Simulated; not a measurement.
**TiCo: the effect of target pressure**

The system is TiCo.

```
Co Ti
1.0
     2.98611    0.00000    0.00000
     0.00000    2.98611    0.00000
     0.00000    0.00000    2.98611
Co Ti
1 1
Cartesian
  1.4931 1.4931 1.4931
  0.0000 0.0000 0.0000
```

The cell comes from a database or a generator and needn't be the stable form of this composition.

Alike in all runs:

* Program: an electronic-structure code
* Task: relaxation of cell and atoms
* Functional: PBEsol
* Potentials or basis: built-in PAW
* Cutoff: 420 eV (not typed: the program's choice for these potentials)
* k mesh: 9 × 9 × 9
* Occupations: fermi-dirac, width 0.05 eV
* Spin: collinear spin, ferromagnetic start
* Starting moments: [2.0, 1.0] μB

Each run relaxes the cell or the atoms first.

```csv
target pressure,relaxed volume (Å³/atom),moment (μB)
0 GPa,12.68,0.61
2 GPa,12.55,0.59
5 GPa,12.36,0.57
10 GPa,12.09,0.53
20 GPa,11.61,0.48
30 GPa,?,?
```

What does the run with target pressure 30 GPa give?

Relaxed volume 11.21 Å³/atom; moment 0.45 μB.

Worked out: In Murnaghan's law V^(-B') rises as a straight line in P. The other rows fit best with B' = 4.1, V0 = 12.68 Å³/atom and B0 = 189 GPa, which gives 11.22 Å³/atom at 30 GPa, against the run's 11.21. A parabola through the other rows of the moment, of slope -0.00116 μB per GPa there, extrapolates to 0.45 μB, against the run's 0.45.

Caveats: the plane-wave basis is chosen anew once the cell has moved, so the energies of steps on either side of that aren't comparable; the PAW data sets come from PBE, with cores solved anew for the run's functional, which leaves a small shift of forces and pressure; the volume moved by over 15 % (some runs).

Timing: 6 timed runs behind this (PBEsol cell relaxation; inputs of 2 atoms) took 4.2 to 7.2 s of wall time each (median 6.5 s), on 2 threads of Intel Xeon 6975P-C (Granite Rapids). Launch command: `dft run input.yaml --threads 2 --pin off --max-ram 5632MiB --backend cpu --events-out ev --progress --plain --runs-dir out`. The hosts were shared, so the times are rough. The program was a development build.
